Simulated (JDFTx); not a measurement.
# SnS2 (Berndtite-2T): single point with PBEsol

The system is SnS2 (Berndtite-2T).

```xyz
3
Lattice="3.6390 0.0000 0.0000 -1.8195 3.1515 0.0000 0.0000 0.0000 5.8680" Properties=species:S:1:pos:R:3 pbc="T T T"
Sn    0.0000    0.0000    0.0000
S     1.8195    1.0505    4.4010
S     0.0000    2.1010    1.4670
```

```
Program                                 : JDFTx 1.7.0 (patched build)
Task                                    : single point
Functional                              : PBEsol
Potentials or basis                     : PseudoDojo-SR-PBEsol-0.4.1-standard with smoothed tails
Cutoff                                  : 980 eV
Density cutoff                          : 7837 eV
k mesh                                  : 8 × 8 × 5
Occupations                             : fermi-dirac, width 0.05 eV
Spin                                    : no spin polarisation
Local potential set to -Z/r beyond      : 6 bohr
Bands                                   : 19
Density cutoff over wavefunction cutoff : 8
Max SCF steps                           : 100
SCF threshold on the energy             : 1e-09 Ha
Solver of the electrons                 : scf
Further solve for the empty bands       : yes
```

* Pressure: 1.5 GPa
* Largest force: 0.140 eV/Å
* Band gap on the k mesh: 1.35 eV, indirect (least direct gap 1.85 eV)
* Loewdin charges: Sn +0.74; S -0.30 e

Forces in eV/Å, atoms in the order of the input:
```
Sn   0.000  0.000  0.000
S    0.000  0.000 -0.140
S    0.000  0.000  0.140
```

Stress tensor (GPa, compression positive):
```
1.42 0.00 0.00
0.00 1.42 0.00
0.00 0.00 1.52
```

Levels at points of the mesh, in eV from the valence-band top:
```csv
k point,band 11,band 12,band 13,band 14,band 15,band 16
"(0.00, 0.00, 0.00)",-0.40,-0.40,0.00,1.85,3.51,5.33
"(0.00, 0.50, 0.00)",-2.62,-1.10,-0.32,1.62,4.34,5.76
```

Run time: 2.8 min on 1 thread of Arm Neoverse V2 (shared host), peak memory 0.26 GiB.

Caveat: spin-orbit coupling is left out, which moves the levels of the heavy elements; an odd mesh through Γ misses points on the zone boundary, where band edges often lie; this functional lacks dispersion, which binds the layers, so the pressure and a relaxed spacing across them are unreliable.
